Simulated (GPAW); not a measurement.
Runs of GPAW 26.7.0 on P2Ru. Symmetry: Pnnm, No. 58, orthorhombic system. The conventional cell has a = 5.117 Å, b = 5.891 Å, c = 2.871 Å, α = 90.00°, β = 90.00°, γ = 90.00°. Ru (site symmetry 2/m) has 6 P at 2.35 to 2.37 Å as nearest neighbours. P (site symmetry m) is surrounded by 1 P at 2.23 Å and 3 Ru at 2.35 to 2.37 Å. 

```tsv
task	level	potentials or basis	k mesh	cutoff (eV)	smearing	maxiter	convergence	band path	band points	response ecut	gap on the mesh (eV)	pressure (GPa)	largest force (eV/Å)
single point	LDA	the program's PAW data sets (release 1.2.1) made for this functional, pw	4 × 4 × 8	450	fermi-dirac 0.05 eV	120	default	-	-	-	0.43	(b)	(a)
band structure	LDA	the program's PAW data sets (release 1.2.1) made for this functional, pw	4 × 3 × 6	600	fermi-dirac 0.05 eV	150	-	GXSYGZURTZ,YT,UX,SR	60	-	-	-5.0	0.21
band structure	PBEsol	PAW data sets generated in the run's folder for this functional, pw	4 × 3 × 6	600	fermi-dirac 0.05 eV	150	-	GXSYGZURTZ,YT,UX,SR	60	-	-	-1.6	0.16
single point	PBEsol	PAW data sets generated in the run's folder for this functional, pw	5 × 5 × 9	600	fermi-dirac 0.05 eV	150	-	-	-	-	0.63	-1.6	0.16
dielectric tensor	LDA	the program's PAW data sets (release 1.2.1) made for this functional, pw	4 × 4 × 8	450	fermi-dirac 0.001 eV	150	-	-	-	80 eV	0.43	-	-
dielectric tensor	PBEsol	PAW data sets generated in the run's folder for this functional, pw	4 × 4 × 8	450	fermi-dirac 0.001 eV	150	-	-	-	80 eV	0.44	-	-
single point	PBEsol	PAW data sets generated in the run's folder for this functional, pw	4 × 4 × 8	450	fermi-dirac 0.05 eV	120	default	-	-	-	0.44	-2.2	0.17
```

Alike in all rows: no spin polarisation; cell as given.

Problem. Estimate the missing entries.

Solution. (a) 0.22; (b) -5.6.

Caveats: an odd mesh through Γ misses points on the zone boundary, where band edges often lie (some runs); the cutoff is short for stress and forces, so pressures can be off by a GPa or more (some runs); the gap is small at this level, which inflates the dielectric constant (some runs); the long-wavelength limit can be off by several per cent where d states take part (some runs).

A k mesh can miss the band edges, and the runs leave out spin-orbit coupling on Ru.

Time and hardware: 7 timed runs behind this (inputs of 6 atoms) took 69 s to 11 min of wall time each (median 3.7 min), on one thread of Arm Neoverse V1 or Arm Neoverse V2. For example: LDA single point, 69 s; PBEsol single point (2 runs), 98 s to 3.6 min each; LDA band structure, 3.7 min; PBEsol band structure, 3.7 min. This isn't a like-for-like benchmark. The hosts were shared with other jobs.
